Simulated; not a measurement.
A run of the program is set up as follows.

File input.yaml:

```yaml
crystal:
  lattice:
    - [0.0, 3.2125, 3.2125]
    - [3.2125, 0.0, 3.2125]
    - [3.2125, 3.2125, 0.0]
  atoms:
    - { symbol: Pt, position: [0.0, 0.0, 0.0] }
    - { symbol: Sn, position: [0.75, 0.75, 0.75] }
    - { symbol: Sn, position: [0.25, 0.25, 0.25] }
hamiltonian:
  xc: r2scan
  pseudopotentials: { kind: paw }
kpoints:
  mp_grid: { grid: [7, 7, 7] }
scf:
  occupations: { method: fermi_dirac, width: 0.05 }
output:
  forces: true
  stress: true
  eigenvalues: true
  write_density: true
  write_potential: true
  elf: true
  volumetric_format: npy
relax:
  f_tol: 0.01
  max_steps: 40
  cell: { stress_tol: 0.05, p_target: 20.0 }
```

Potentials or basis: built-in PAW.

Launch:

```console
$ dft run input.yaml --threads 2 --pin off --max-ram 5632MiB --backend cpu --events-out ev --progress --plain --runs-dir out
```

(1) Estimate the relaxed cell.

(2) Estimate the relaxed volume.

## Answers

(1) a = 4.383 Å, b = 4.383 Å, c = 4.383 Å, α = 60.00°, β = 60.00°, γ = 60.00°.

(2) 19.84 Å³/atom.

Caveat: the PAW data sets come from PBE, with cores solved anew for the run's functional, which leaves a small shift of forces and pressure.

Run time: the r2SCAN cell relaxation behind this (3 atoms in its input) took 20 s on 2 threads of Arm Neoverse V1, with a peak memory of 0.58 GiB. The host was shared, so the time is rough. The program was a development build.
